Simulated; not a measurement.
## InAs: strain energy, fitted

InAs, P6_3mc, a = 4.295 Å, c = 7.058 Å. This isn't the usual stable structure of the compound. The program: PBEsol, PAW, 420 eV, Γ-centred 12×12×8 mesh on 4 atoms, Gaussian smearing 0.10 eV; no spin polarisation. Series: strain along c alone, the other axes held, atoms relaxed; x is the strain in per cent. y is the free energy over the unstrained cell, V0 = 28.182 Å³/atom.

```tsv
x (%)	y (meV/atom)
-4.5	20.18
-3.0	8.79
-1.5	2.14
0.0	0.00
1.5	2.15
3.0	8.32
4.5	?
```

**Question.** Fit y = c2 x² + c3 x³ to the other rows, turn c2 into a modulus, and predict the missing energy.

**Answer.** Least squares on the rows shown. y = 0.95267 x² − 0.0095676 x³. In eV per unit strain² c2 is 9.527; this is C33 with relaxed ions (E = ½ C33 V0 ε²): 2 × 9.527 × 160.2 / (28.182) = 108 GPa. The unstrained cell keeps some stress along the strain, worth a slope of 0.02 meV/atom per %, which the form leaves out. At x = 4.5 the fit asked for gives 18.42 meV/atom. The run gave 18.21 meV/atom, so the fit is 0.21 meV/atom too high, 1 % of the span of the series, against an rms of 0.03 meV/atom on the fitted rows. The row lies outside the fitted range. With a term in x⁴ added, a fit to the same known rows predicts 18.60 meV/atom, further off still.

Run times: 8 of the runs behind this (inputs of 4 atoms) took 31 to 84 s of wall time each (median 68 s), on one thread of Arm Neoverse V1 or Intel Xeon Platinum 8488C (Sapphire Rapids). Of these: PBEsol single point, 31 s; PBEsol relaxation (6 runs), 62 to 84 s each. Each time covers all that its run computed. The hosts were shared, and the program was a development build.
